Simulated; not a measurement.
**ScCu: strain energy, fitted**

ScCu, Pm-3m, a = 3.209 Å. The structure is a COD entry; whether it is the stable form wasn't checked. The program: PBEsol, PAW, 420 eV, Γ-centred 16×16×16 mesh on 2 atoms, Gaussian smearing 0.10 eV; no spin polarisation. Series: biaxial strain in the a-b plane, c and atoms relaxed; x is the strain in per cent. y is the free energy over the unstrained cell, V0 = 16.529 Å³/atom.

```tsv
x (%)	y (meV/atom)
-3.0	?
-2.0	6.37
-1.0	1.63
0.0	0.00
1.0	1.69
2.0	6.50
3.0	13.97
```

Question: Fit y = c2 x² + c3 x³ to the other rows, turn c2 into a modulus, and predict the missing energy.

Answer: Least squares on the rows shown. y = 1.589 x² − 0.009197 x³. In eV per unit strain² c2 is 15.89; M is the biaxial modulus (E = M V0 ε²): 15.89 × 160.2 / (16.529) = 154 GPa. With a term in x⁴ added, the coefficient of x² becomes 1.675, 5 % more, which shows how far this figure hangs on the form. At x = -3.0 the fit asked for gives 14.55 meV/atom. The run gave 13.64 meV/atom, so the fit is 0.91 meV/atom too high, 6.5 % of the span of the series, against an rms of 0.12 meV/atom on the fitted rows. The row lies outside the fitted range. With a term in x⁴ added, a fit to the same known rows predicts 13.51 meV/atom, so most of the miss is curvature that the known rows already hold.

Wall times with 2 atoms in the input, where recorded: PBEsol single point, 5.2 s on one thread of Arm Neoverse V1; PBEsol cell relaxation (6 runs), 20 to 22 s each on one thread of AMD EPYC 9R45 (Zen 5). This isn't a like-for-like benchmark. The hosts were shared, so the times are rough. The program was a development build.
